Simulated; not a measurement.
## Bond compression in TiBr2

```
CELL_PARAMETERS angstrom
3.62900 0.00000 0.00000
-1.81450 3.14281 0.00000
0.00000 0.00000 6.49200
ATOMIC_POSITIONS crystal
Ti 0.00000 0.00000 0.00000
Br 0.33333 0.66667 0.25000
Br 0.66667 0.33333 0.75000
```

The cell is entry 1535971 of the Crystallography Open Database, unrelaxed; the entry departs somewhat from later or room-temperature determinations.

Its shortest bond, of 2.650 Å between atom 1 (Ti) and the nearest image of atom 2 (Br), is scaled by moving both atoms along it, with the cell held and the other atoms too. The force apart is half the difference of the two atoms' forces along the bond; it holds the pull and push of their other neighbours too.

Computed with an electronic-structure code; functional PBE, scalar-relativistic. Settings: a Γ-centred 10×10×5 k mesh, Fermi–Dirac smearing of 0.05 eV, no spin polarisation. Methods: LAPW: all electrons, basis error target 1 meV/atom; PAW: frozen-core files, cutoff 420 eV; crystal datasets: all electrons, by PAW datasets that the program makes for each cell.

Energies are extrapolated to zero smearing and count from the unscaled cell; pressure is positive in compression; gaps take the mesh and a band path. No temperature or zero-point motion is included.

```json
{"bond (Å)": "2.650", "force apart (eV/Å)": "-0.03", "P LAPW (GPa)": "-0.97", "ΔE LAPW (eV/atom)": "0.000", "P PAW − LAPW (GPa)": "0.01", "ΔE PAW − LAPW (meV/atom)": "0.0", "force PAW − LAPW (eV/Å)": "0.001"}
{"bond (Å)": "2.332", "force apart (eV/Å)": "?", "P LAPW (GPa)": "2.46", "ΔE LAPW (eV/atom)": "0.115", "P PAW − LAPW (GPa)": "0.01", "ΔE PAW − LAPW (meV/atom)": "-0.2", "force PAW − LAPW (eV/Å)": "-0.001"}
{"bond (Å)": "2.173", "force apart (eV/Å)": "5.49", "P LAPW (GPa)": "6.47", "ΔE LAPW (eV/atom)": "0.324", "P PAW − LAPW (GPa)": "0.01", "ΔE PAW − LAPW (meV/atom)": "-0.2", "force PAW − LAPW (eV/Å)": "0.001"}
{"bond (Å)": "1.855", "force apart (eV/Å)": "18.88", "P LAPW (GPa)": "23.9", "ΔE LAPW (eV/atom)": "1.491", "P PAW − LAPW (GPa)": "0.06", "ΔE PAW − LAPW (meV/atom)": "0.6", "force PAW − LAPW (eV/Å)": "0.029"}
```

Problem. Give the missing entry: row "2.332", column "force apart (eV/Å)".

Solution. 2.67.

Problem. At the last bond length, how far do crystal datasets lie from LAPW in pressure and in the largest force component?

Solution. crystal datasets: 0.00 GPa, 0.001 eV/Å, on a LAPW pressure of 23.9 GPa.

Problem. How do the Löwdin populations by LAPW change from the unscaled cell to the last row, on the two atoms of the bond?

Solution. Ti1 3d 2.95 → 3.22, Br2 4s 1.89 → 1.80, Br2 4p 5.32 → 4.99 electrons an atom. These are projections on the shells that the free atoms fill; 0.16 e a cell lies outside them at the start and 0.23 e at the end.

Cost: 9 timed runs behind this (inputs of 3 atoms) took 5.4 s to 7.5 min of wall time each (median 25 s), on one thread of Arm Neoverse V2. Launch command: `dft run input.yaml --threads 1 --pin off --max-ram 3072MiB --backend cpu --events-out ev --progress --plain --runs-dir out`. The hosts were shared with other jobs. The program was a development build.
